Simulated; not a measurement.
**Could ScPd₃ exist in this structure?**

Plane-wave DFT with scalar-relativistic PAW potentials. The crystal relaxes under PBE to Pm-3m with a = 4.008 Å, 16.09 Å³/atom. No spin polarisation.

```xyz
4
Lattice="4.0076 0.0000 0.0000 0.0000 4.0076 0.0000 0.0000 0.0000 4.0076" Properties=species:S:1:pos:R:3 pbc="T T T"
Sc    0.0000    0.0000    0.0000
Pd    0.0000    2.0038    2.0038
Pd    2.0038    0.0000    2.0038
Pd    2.0038    2.0038    0.0000
```

Task: Test it against the elements, against displacements at the zone centre and against strain.

Result:
- Energy over the elements: -0.847 eV/atom (PBE, standard states in the same functional, gases uncorrected)
- Optical modes at Γ: all 9 real, 146 to 223 cm⁻¹ (LDA, no gap at this level, so no LO-TO term)
- Least eigenvalue of the elastic tensor: 103 GPa (LDA, smearing 0.15 eV on a cell relaxed with it; where the run has no gap this value hangs on mesh and smearing)

It passes all three tests. So it is a local minimum against everything tried and bound against the elements. Modes at other wave vectors, other structures and decomposition into other compounds weren't tested here. The modes and the tensor belong to cells relaxed at their own level (14.86 Å³/atom for the tensor), not to the cell shown; modes and shear constants soften as a cell grows, so the larger cell shown may fail a test that the smaller one passes.

Timing: 7 timed runs behind this took 0.62 s to 6.4 min of wall time each (median 8.8 s), on 1 to 4 threads of Arm Neoverse V1 (where recorded). Among them: PBE cell relaxation (4 atoms), 42 s on one thread; LDA elastic-constant run (4 atoms), 2.3 min on one thread; LDA phonon run, 6.4 min on one thread. Each time covers all that its run computed. Some hosts were shared, and the program was a development build.
